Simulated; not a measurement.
# SnH8N2Cl6 (Panichiite): checks on the settings of a gradient run

More tests of how the quadrupolar parameters of SnH8N2Cl6 (Panichiite) respond to changes of cell, atoms or settings. The cell is an entry of the Crystallography Open Database (COD). Its positions were relaxed in an earlier run. Planned: a check of algorithm with beta with width with method; a check of xc.

Computed with an electronic-structure code (DFT, PBE, plane-wave PAW, default files, scalar-relativistic, as far as a step names no other, unless a step's input says otherwise).

## Step 1: The structure to begin with

The structure is cubic, space group Fm-3m (No. 225). The conventional cell has a = 10.064 Å, b = 10.064 Å, c = 10.064 Å, α = 90.00°, β = 90.00°, γ = 90.00°. Around Sn (site symmetry m-3m) lie 6 Cl at 2.46 Å. H (site symmetry 3m) is surrounded by 1 N at 1.03 Å. Around N (site symmetry -43m) lie 4 H at 1.03 Å. Cl (site symmetry 4mm) is surrounded by 1 Sn at 2.46 Å.

Coordinates:

```cif
data_structure
_symmetry_space_group_name_H-M 'P 1'
_symmetry_Int_Tables_number 1
_cell_length_a 7.1163
_cell_length_b 7.1163
_cell_length_c 7.1163
_cell_angle_alpha 60.000
_cell_angle_beta 60.000
_cell_angle_gamma 60.000
_cell_volume 254.83
loop_
_atom_site_label
_atom_site_type_symbol
_atom_site_fract_x
_atom_site_fract_y
_atom_site_fract_z
_atom_site_occupancy
Sn1 Sn 0.00000 0.00000 0.00000 1
H1 H 0.30920 0.30920 0.30920 1
H2 H 0.92761 0.69080 0.69080 1
H3 H 0.30920 0.30920 0.07239 1
H4 H 0.69080 0.92761 0.69080 1
H5 H 0.07239 0.30920 0.30920 1
H6 H 0.69080 0.69080 0.69080 1
H7 H 0.30920 0.07239 0.30920 1
H8 H 0.69080 0.69080 0.92761 1
N1 N 0.25000 0.25000 0.25000 1
N2 N 0.75000 0.75000 0.75000 1
Cl1 Cl 0.24489 0.75511 0.24489 1
Cl2 Cl 0.24489 0.75511 0.75511 1
Cl3 Cl 0.75511 0.24489 0.75511 1
Cl4 Cl 0.75511 0.24489 0.24489 1
Cl5 Cl 0.24489 0.24489 0.75511 1
Cl6 Cl 0.75511 0.75511 0.24489 1
```

The earlier run gave: gap on the mesh 2.26 eV, largest force 0.024 eV/Å, pressure 1.0 GPa.

Site by site (atoms counted from 1):

| site | atoms | first shell | V_zz (10²¹ V/m²) | η | C_Q (MHz) |
| --- | --- | --- | --- | --- | --- |
| Sn | 1 | 6 Cl at 2.46 Å | 0.00 | – | – |
| H | 2, 3, 4, 5, … | 1 N at 1.03 Å | 3.04 | 0.00 | 0.210 (²H) |
| N | 10, 11 | 4 H at 1.03 Å | 0.00 | – | 0 (¹⁴N) |
| Cl | 12, 13, 14, 15, … | 1 Sn at 2.46 Å | 17.01 | 0.00 | -33.4 (³⁵Cl) |

Conventions: |V_zz| ≥ |V_yy| ≥ |V_xx|, η = (V_xx − V_yy)/V_zz, C_Q = eQV_zz/h. Quadrupole moments are those of Pyykkö's year-2017 table. A dash under C_Q marks elements without a common quadrupolar isotope.

## Step 2: A check on settings: scf.mixing.algorithm = anderson, scf.mixing.beta = 0.2, scf.occupations.width removed, scf.occupations.method = tetrahedron

File input.yaml:

```yaml
crystal:
  lattice:
    - [0.0, 5.032, 5.032]
    - [5.032, 0.0, 5.032]
    - [5.032, 5.032, 0.0]
  atoms:
    - { symbol: Sn, position: [0.0, 0.0, 0.0] }
    - { symbol: H, position: [0.3092022319, 0.3092022319, 0.3092022319] }
    - { symbol: H, position: [0.9276066957, 0.6907977681, 0.6907977681] }
    - { symbol: H, position: [0.3092022319, 0.3092022319, 0.0723933043] }
    - { symbol: H, position: [0.6907977681, 0.9276066957, 0.6907977681] }
    - { symbol: H, position: [0.0723933043, 0.3092022319, 0.3092022319] }
    - { symbol: H, position: [0.6907977681, 0.6907977681, 0.6907977681] }
    - { symbol: H, position: [0.3092022319, 0.0723933043, 0.3092022319] }
    - { symbol: H, position: [0.6907977681, 0.6907977681, 0.9276066957] }
    - { symbol: "N", position: [0.25, 0.25, 0.25] }
    - { symbol: "N", position: [0.75, 0.75, 0.75] }
    - { symbol: Cl, position: [0.2448898501, 0.7551101499, 0.2448898501] }
    - { symbol: Cl, position: [0.2448898501, 0.7551101499, 0.7551101499] }
    - { symbol: Cl, position: [0.7551101499, 0.2448898501, 0.7551101499] }
    - { symbol: Cl, position: [0.7551101499, 0.2448898501, 0.2448898501] }
    - { symbol: Cl, position: [0.2448898501, 0.2448898501, 0.7551101499] }
    - { symbol: Cl, position: [0.7551101499, 0.7551101499, 0.2448898501] }
kpoints:
  mp_grid: { grid: [5, 5, 5] }
scf:
  occupations: { method: tetrahedron }
  mixing: { algorithm: anderson, beta: 0.2 }
hamiltonian:
  xc: pbe
  pseudopotentials: { kind: paw }
output:
  forces: true
  stress: true
  populations: true
  efg:
    quadrupole_moments_barn: { Sn: -0.132, H: 0.00285783, "N": 0.02044, Cl: -0.08112 }
    contact_densities: true
```

The run is started by

```
$ dft run input.yaml --threads 1 --pin off --max-ram 3072MiB --backend cpu --events-out ev --progress --plain --runs-dir out
```

Output:

```text
Warning: output.forces, output.stress, relax.cell or npt_langevin: where a Kohn–Sham band that disperses or a degenerate level is filled in part under the method tetrahedron, the forces or the stress that this run publishes need not agree with its energy (scf.occupations.method in the input reference, under Limitations); prefer a smearing scheme for the forces or the stress
Warning: RAYON_NUM_THREADS=1 ignored (pool sized by the plan → 1); use --threads N
Sn: output.efg is read without spin–orbit coupling, which moves field gradients at and beside such atoms by some per cent and up to a factor of two; PAW files take it under magnetization.noncollinear and magnetization.spin_orbit
Engine: dft, aarch64-unknown-linux-gnu
Pseudopotentials: kind: paw
Pseudopotential: Sn, paw, valence charge 14, recommended cutoff 420 eV (normal), Sn.paw
Pseudopotential: H, paw, valence charge 1, recommended cutoff 420 eV (normal), H.paw
Pseudopotential: N, paw, valence charge 5, recommended cutoff 420 eV (normal), N.paw
Pseudopotential: Cl, paw, valence charge 7, recommended cutoff 420 eV (normal), Cl.paw
Functional definition: PBE
  parameter kappa = 0.804
  parameter beta = 0.06672455060314922
  exchange = pbe_x(kappa = kappa, mu = beta*pi^2/3)
  correlation = pbe_c(beta = beta)
Crystal: 17 atoms, lattice volume = 254.831 Å³
Basis set: ecut = 420 eV, 4957 PW (Γ), exchange–correlation on 96×96×96 points (8 copies of the dense FFT grid, shifted against one another)
Bands: 54, of which v1, the nominal top of the filled ones, is band 37 counted from 1 (36 counted from 0)
Symmetry: 48 space group operations
Space group: Fm-3m (ITA 225), of the structure as read, at distance tolerance 6.3e-5 Å
k-points: 10 of 125
Non-local potential: Sn, projectors of the file, l = 0: 2, l = 1: 2, l = 2: 2, l = 3: 2
Non-local potential: H, projectors of the file, l = 0: 2, l = 1: 1
Non-local potential: N, projectors of the file, l = 0: 2, l = 1: 2, l = 2: 1
Non-local potential: Cl, projectors of the file, l = 0: 2, l = 1: 2, l = 2: 2
PAW form: soft (Blöchl's): semilocal exchange-correlation on the pseudo side does not see the compensation charge
PAW one-centre angular grid: Sn, 590 points (default); XC on 64 Gauss nodes
PAW one-centre angular grid: H, 110 points (default); XC on 64 Gauss nodes
PAW one-centre angular grid: N, 110 points (default); XC on 64 Gauss nodes
PAW one-centre angular grid: Cl, 110 points (default); XC on 64 Gauss nodes
Initial density: superposition of atomic densities (neutral atoms: chi_scale 0, normalization atom), corrected by the library's trained network
Initial wavefunctions: pseudopotential atomic-orbital guess
Functional: x = pbe(κ = 0.804, μ = 0.2195149727645171), c = pbe(β = 0.06672455060314922)
SCF iter   1: F=—  HF=-13408.538887 eV  |F-HF|=—  |Δ(HF+E_count)|=         —  Δρ=1.46e-3  dr2=1.02e-2  ethr=1.77e-3  ⟨swp⟩=8.0  Hψ=2852  notcnv=0  defer=23
preconditioner: auto → Resta (q_TF=auto, 2.220 Å⁻¹)  ε∞=2.8  [insulator: Δε(μ)=2.240 eV  Ē_g=13.926 eV  n_scr=58 (ndim 8)  ℏωp=18.6 eV  f_vac=0.036  ε∞_Penn≈2.8]
SCF iter   2: F=—  HF=-13408.536519 eV  |F-HF|=—  |Δ(HF+E_count)|=   2.37e-3  Δρ=1.01e-3  dr2=4.50e-3  ethr=1.38e-5  ⟨swp⟩=2.6  Hψ=1077  notcnv=0  defer=109  κ⁻¹=1.0e0(r=1)
SCF iter   3: F=—  HF=-13408.535254 eV  |F-HF|=—  |Δ(HF+E_count)|=   1.26e-3  Δρ=5.64e-4  dr2=7.69e-4  ethr=6.09e-6  ⟨swp⟩=3.0  Hψ=764  notcnv=0  defer=109  κ⁻¹=7.5e-3(r=2)
SCF iter   4: F=—  HF=-13408.534907 eV  |F-HF|=—  |Δ(HF+E_count)|=   3.47e-4  Δρ=4.09e-4  dr2=3.36e-4  ethr=1.04e-6  ⟨swp⟩=2.7  Hψ=723  notcnv=0  defer=109  κ⁻¹=9.2e-4(r=3)
SCF iter   5: F=—  HF=-13408.535115 eV  |F-HF|=—  |Δ(HF+E_count)|=   2.08e-4  Δρ=1.08e-4  dr2=1.85e-5  ethr=4.55e-7  ⟨swp⟩=3.1  Hψ=842  notcnv=0  defer=109  κ⁻¹=3.9e-6(r=4)
SCF iter   6: F=—  HF=-13408.534983 eV  |F-HF|=—  |Δ(HF+E_count)|=   1.32e-4  Δρ=5.88e-5  dr2=6.10e-6  ethr=2.50e-8  ⟨swp⟩=2.7  Hψ=671  notcnv=0  defer=109  κ⁻¹=3.3e-6(r=5)
SCF iter   7: F=—  HF=-13408.534987 eV  |F-HF|=—  |Δ(HF+E_count)|=   4.13e-6  Δρ=2.05e-5  dr2=1.64e-6  ethr=8.24e-9  ⟨swp⟩=3.1  Hψ=853  notcnv=0  defer=109  κ⁻¹=1.0e-6(r=6)
SCF iter   8: F=—  HF=-13408.534987 eV  |F-HF|=—  |Δ(HF+E_count)|=   2.40e-7  Δρ=8.83e-6  dr2=2.00e-7  ethr=2.22e-9  ⟨swp⟩=3.0  Hψ=773  notcnv=0  defer=109  κ⁻¹=5.0e-8(r=7)
SCF iter   9: F=-13408.534987 eV  HF=-13408.534987 eV  |F-HF|=1.26e-7  |Δ(HF+E_count)|=   2.65e-7  Δρ=7.64e-6  dr2=9.07e-8  ethr=1.35e-10  ⟨swp⟩=10.7  Hψ=2575  notcnv=0
SCF 1 converged in 9 iterations: F = -13408.534987 eV  dr2 = 9.07e-8
SCF converged after 9 iterations
Stability not checked: this state was not tested for a lower state beside it, because cold or Methfessel-Paxton smearing, or corrected tetrahedra, fill the levels in a way that the test cannot read (fill_not_monotonic; see scf.lower_state_search)
Free energy (F): -13408.534987 eV
Harris-Foulkes:  -13408.534987 eV  (|F-HF|=1.26e-7)
Internal energy: -13408.534987 eV  (E = F + TS)
E sigma→0 (E₀):  -13408.534987 eV
Fermi energy:    1.371603 eV
--- Per-component energies (eV) ---
  E_band       = -477.233344
  E_kinetic    = 1525.317819
  E_local      = -4024.510402  (includes V_loc(G=0)·N_el)
  E_nonlocal   = 246.351707
  E_hartree    = 1618.196175
  E_xc         = -1211.303061
  E_vxc        = -1066.204281  (∫ρ·V_xc dr)
  E_paw        = -8360.827838  (= ΣΔE_a)
  E_vpaw       = -394.573641  (= ΣTr[D̂ρ^β])
  E_aug_tail   = -0.008966  (compensation charges beyond the density's cutoff)
  E_ewald      = -3201.750421
  E_smearing   = -0.000000  (= −TS)
  E_closure    = 0.000000  (closes the sum)
  Σ components = -13408.534987   (vs F -13408.534987, Δ=0.00e0)
--- Forces (eV/Å), atoms counted from 1 ---
  atom   1  Sn     0.00000000     0.00000000    -0.00000000
  atom   2  H      0.01399718     0.01399718     0.01399718
  atom   3  H     -0.01399718     0.01399718     0.01399718
  atom   4  H     -0.01399718    -0.01399718     0.01399718
  atom   5  H      0.01399718    -0.01399718     0.01399718
  atom   6  H      0.01399718    -0.01399718    -0.01399718
  atom   7  H     -0.01399718    -0.01399718    -0.01399718
  atom   8  H     -0.01399718     0.01399718    -0.01399718
  atom   9  H      0.01399718     0.01399718    -0.01399718
  atom  10  N      0.00000000     0.00000000     0.00000000
  atom  11  N     -0.00000000    -0.00000000     0.00000000
  atom  12  Cl     0.00000000     0.01576523    -0.00000000
  atom  13  Cl    -0.01576523     0.00000000    -0.00000000
  atom  14  Cl    -0.00000000    -0.01576523     0.00000000
  atom  15  Cl     0.01576523    -0.00000000     0.00000000
  atom  16  Cl    -0.00000000    -0.00000000     0.01576523
  atom  17  Cl    -0.00000000    -0.00000000    -0.01576523
  max |Σ_I F_I| component: 3.47e-17 eV/Å
--- Stress (GPa, compression-positive) ---
        1.042406       0.000000       0.000000
        0.000000       1.042406       0.000000
        0.000000       0.000000       1.042406
  P = ⅓ Tr σ = 1.0424 GPa (10.424 kbar)
--- PAW observables at the nuclei: V_zz in 10²¹ V/m², potentials from the cell's mean, atoms counted from 1 ---
  atom   1  Sn V_zz =    +0.000000   η = 0.0000   by run symmetry: forbidden   C_q = -0.0000 MHz
            electrostatic potential = -8163.983950 V   contact ρ = 1236283.197544 e/Å³
  atom   2  H  V_zz =    +3.038113   η = 0.0000   by run symmetry: allowed   C_q = +0.2099 MHz
            electrostatic potential = -34.728355 V   contact ρ = 2.992565 e/Å³
  atom   3  H  V_zz =    +3.038113   η = 0.0000   by run symmetry: allowed   C_q = +0.2099 MHz
            electrostatic potential = -34.728355 V   contact ρ = 2.992565 e/Å³
  atom   4  H  V_zz =    +3.038113   η = 0.0000   by run symmetry: allowed   C_q = +0.2099 MHz
            electrostatic potential = -34.728355 V   contact ρ = 2.992565 e/Å³
  atom   5  H  V_zz =    +3.038113   η = 0.0000   by run symmetry: allowed   C_q = +0.2099 MHz
            electrostatic potential = -34.728355 V   contact ρ = 2.992565 e/Å³
  atom   6  H  V_zz =    +3.038113   η = 0.0000   by run symmetry: allowed   C_q = +0.2099 MHz
            electrostatic potential = -34.728355 V   contact ρ = 2.992565 e/Å³
  atom   7  H  V_zz =    +3.038113   η = 0.0000   by run symmetry: allowed   C_q = +0.2099 MHz
            electrostatic potential = -34.728355 V   contact ρ = 2.992565 e/Å³
  atom   8  H  V_zz =    +3.038113   η = 0.0000   by run symmetry: allowed   C_q = +0.2099 MHz
            electrostatic potential = -34.728355 V   contact ρ = 2.992565 e/Å³
  atom   9  H  V_zz =    +3.038113   η = 0.0000   by run symmetry: allowed   C_q = +0.2099 MHz
            electrostatic potential = -34.728355 V   contact ρ = 2.992565 e/Å³
  atom  10  N  V_zz =    +0.000000   η = 0.0000   by run symmetry: forbidden   C_q = +0.0000 MHz
            electrostatic potential = -506.551659 V   contact ρ = 1410.833908 e/Å³
  atom  11  N  V_zz =    +0.000000   η = 0.0000   by run symmetry: forbidden   C_q = +0.0000 MHz
            electrostatic potential = -506.551659 V   contact ρ = 1410.833908 e/Å³
  atom  12  Cl V_zz =   +17.006313   η = 0.0000   by run symmetry: allowed   C_q = -33.3574 MHz
            electrostatic potential = -1772.632832 V   contact ρ = 24096.350774 e/Å³
  atom  13  Cl V_zz =   +17.006313   η = 0.0000   by run symmetry: allowed   C_q = -33.3574 MHz
            electrostatic potential = -1772.632832 V   contact ρ = 24096.350774 e/Å³
  atom  14  Cl V_zz =   +17.006313   η = 0.0000   by run symmetry: allowed   C_q = -33.3574 MHz
            electrostatic potential = -1772.632832 V   contact ρ = 24096.350774 e/Å³
  atom  15  Cl V_zz =   +17.006313   η = 0.0000   by run symmetry: allowed   C_q = -33.3574 MHz
            electrostatic potential = -1772.632832 V   contact ρ = 24096.350774 e/Å³
  atom  16  Cl V_zz =   +17.006313   η = 0.0000   by run symmetry: allowed   C_q = -33.3574 MHz
            electrostatic potential = -1772.632832 V   contact ρ = 24096.350774 e/Å³
  atom  17  Cl V_zz =   +17.006313   η = 0.0000   by run symmetry: allowed   C_q = -33.3574 MHz
            electrostatic potential = -1772.632832 V   contact ρ = 24096.350774 e/Å³
--- Band table (eV; the first three rows and the last of 10) ---
  k-point 0: bands = ["-19.1093", "-19.1093", "-18.9641", "-18.9641", "-18.9641", "-16.6703", "-16.6470", "-12.5651", "-11.7676", "-11.7676", "-11.7676", "-11.2935", "-11.2935", "-6.0800", "-6.0800", "-6.0800", "-6.0299", "-6.0299", "-6.0299", "-4.9137", "-1.7495", "-1.7495", "-1.7495", "-0.4779", "-0.4779", "-0.4779", "0.6479", "0.6479", "0.6479", "0.7229", "0.7229", "0.9106", "0.9106", "0.9106", "1.3716", "1.3716", "1.3716", "3.6292", "6.6934", "7.6274", "7.6274", "7.6274", "7.6683", "9.0336", "9.0336", "9.0336", "9.2862", "9.2862", "10.2485", "10.2485", "10.2485", "12.4795", "12.4795", "12.4795"]
  k-point 1: bands = ["-19.1093", "-19.1093", "-18.9641", "-18.9641", "-18.9641", "-16.6673", "-16.6486", "-12.5358", "-11.8228", "-11.7470", "-11.7470", "-11.3210", "-11.3210", "-6.0674", "-6.0674", "-6.0471", "-6.0247", "-6.0247", "-6.0098", "-4.8131", "-1.8640", "-1.6332", "-1.6332", "-0.4946", "-0.4143", "-0.4143", "0.5208", "0.5208", "0.5632", "0.5632", "0.5758", "0.7055", "0.9192", "0.9192", "1.2582", "1.2582", "1.2988", "3.9630", "7.0269", "7.5891", "7.9110", "7.9959", "7.9959", "9.2275", "9.2275", "9.2305", "9.5825", "9.5825", "10.0462", "10.2798", "10.2798", "12.1304", "12.2684", "12.2765"]
  k-point 2: bands = ["-19.1094", "-19.1094", "-18.9641", "-18.9641", "-18.9641", "-16.6601", "-16.6531", "-12.4770", "-11.9226", "-11.7066", "-11.7066", "-11.3722", "-11.3722", "-6.0413", "-6.0413", "-6.0222", "-6.0222", "-5.9962", "-5.9760", "-4.6339", "-2.0568", "-1.3895", "-1.3895", "-0.4549", "-0.2699", "-0.2699", "0.0440", "0.2115", "0.2115", "0.2884", "0.2884", "0.8511", "0.9222", "0.9222", "1.1289", "1.1313", "1.1313", "4.4635", "7.4587", "7.7548", "8.2181", "8.6984", "8.6984", "9.5431", "9.5431", "9.5930", "10.0601", "10.1840", "10.1840", "10.4415", "10.4415", "11.3839", "11.5054", "11.5054"]
  k-point 9: bands = ["-19.1095", "-19.1093", "-18.9641", "-18.9641", "-18.9641", "-16.6576", "-16.6539", "-12.4435", "-11.8554", "-11.7819", "-11.7429", "-11.4332", "-11.3390", "-6.0213", "-6.0213", "-6.0105", "-5.9996", "-5.9834", "-5.9762", "-4.5191", "-1.7794", "-1.5794", "-1.4088", "-0.5715", "-0.3640", "-0.0674", "-0.0270", "0.1032", "0.3163", "0.3898", "0.4620", "0.6140", "0.6861", "0.7183", "0.7900", "0.9951", "1.1687", "4.7557", "8.1906", "8.3710", "8.6030", "8.7294", "8.9713", "9.5476", "9.8183", "9.8226", "10.2212", "10.2397", "10.4010", "10.4328", "10.9000", "10.9719", "11.1785", "11.3634"]
--- Löwdin populations: 17 sites ---
  site symbol       q [e]
     0     Sn     12.8519
     1      H      0.6377
     2      H      0.6377
     3      H      0.6377
     4      H      0.6377
     5      H      0.6377
     6      H      0.6377
     7      H      0.6377
     8      H      0.6377
     9      N      5.4753
    10      N      5.4753
    11     Cl      7.4192
    12     Cl      7.4192
    13     Cl      7.4192
    14     Cl      7.4192
    15     Cl      7.4192
    16     Cl      7.4192
  spilling = 0.007849 (of n_electrons = 74.000000)
```

Wall time 12 s (1 thread of Arm Neoverse V1, shared host); peak memory 0.53 GiB.

State: gap on the mesh 2.26 eV, largest force 0.024 eV/Å, pressure 1.0 GPa.

Against step 1 (V_zz in 10²¹ V/m²):

```tsv
site	atoms	V_zz, PBE relaxed	V_zz, new settings	η, PBE relaxed	η, new settings
Sn	1	0.00	0.00	–	–
H	2, 3, 4, …	3.04	3.04	0.00	0.00
N	10, 11	0.00	0.00	–	–
Cl	12, 13, 14, …	17.01	17.01	0.00	0.00
```

The sizes of the gradients above 0.15 moved by less than 0.1 % at any site. The free energy stayed within 0.1 meV/atom.

(Part 1 of 2 ends here.)
